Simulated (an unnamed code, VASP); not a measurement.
## One calculation of Fe, two programs

The input INCAR:

```
ALGO = Normal ; EDIFF = 1E-8
ENCUT = 520 ; GGA = PE
ISIF = 2 ; ISMEAR = -1
LASPH = True ; LCHARG = False
LEFG = True ; LREAL = False
LWAVE = False ; NBANDS = 15
NELM = 100 ; PREC = Accurate
SIGMA = 0.08
```

The input KPOINTS:

```
k-points
0
Gamma
  17 17 10
```

File POSCAR:

```
Fe
1.0
    2.3844669570      0.0000000000      0.0000000000
   -1.1922334785      2.0650089592      0.0000000000
    0.0000000000      0.0000000000      3.7635056374
Fe
2
Direct
    0.3333333333      0.6666666667      0.2500000000
    0.6666666667      0.3333333333      0.7500000000
```

Input for the unnamed code:

```yaml
crystal:
  lattice:
    - [2.384466957, 0.0, 0.0]
    - [-1.1922334785, 2.0650089592, 0.0]
    - [0.0, 0.0, 3.7635056374]
  atoms:
    - { symbol: Fe, position: [0.3333333333, 0.6666666667, 0.25] }
    - { symbol: Fe, position: [0.6666666667, 0.3333333333, 0.75] }
kpoints:
  mp_grid: { grid: [17, 17, 10] }
scf:
  occupations: { method: fermi_dirac, width: 0.08 }
hamiltonian:
  xc: pbe
  pseudopotentials: { kind: all_electron, datasets: crystal }
output:
  forces: true
  stress: true
  eigenvalues: true
  efg: { contact_densities: true }
```

Change from the starting cell: volume scaled by 0.94, crystal datasets.

Alike in both runs: task electric field gradients; functional PBE; k mesh 17 × 17 × 10; occupations fermi-dirac, width 0.08 eV; no spin polarisation.

|  | VASP | unnamed code |
| --- | --- | --- |
| version | VASP 6.6.1 | unnamed code |
| potentials or method | VASP PAW PBE potentials, release 64 (Fe) | all-electron PAW with datasets made for the crystal, scalar-relativistic |
| plane-wave cutoff (eV) | 520 | see its input |

VASP gave:

| Item | Value |
| --- | --- |
| pressure (GPa) | 33.9 |
| largest component of the traceless stress (GPa) | 1.46 |
| Vzz of the field gradient on the site that differs most (V/Å²) | -8.8 |

Question: What did the unnamed code give for the same quantities?

Answer: Pressure (GPa): 34.8; largest component of the traceless stress (GPa): 1.62; Vzz of the field gradient on the site that differs most (V/Å²): -4.6.

The unnamed code ran all-electron here, so the differences hold the error of VASP's frozen core and of both bases. The unnamed code warned: «printed_levels_off».

Caveats: so large a pressure means that the cell lies far from this level's equilibrium, or that cutoff or potentials fall short (VASP); the run has no spin polarisation. Spin polarisation is off, so any magnetic state and its effect on volume and gap are missing.

Cost of the runs:

|  | unnamed code | VASP |
| --- | --- | --- |
| wall time | 33 s | not given |
| run on | 1 thread | 1 core |
| processor | Arm Neoverse V1 | Intel Xeon Platinum 8488C (Sapphire Rapids) |
| launch command | `dft run input.yaml --threads 1 --pin off --max-ram 3072MiB --backend cpu --events-out ev --progress --plain --runs-dir out` | `mpirun -np 1 vasp_std > vasp.out` |

Each run was timed once on a shared host, so it is rough. A run may also have computed things that aren't shown. The unnamed code was a development build. These times show the scale of the cost.
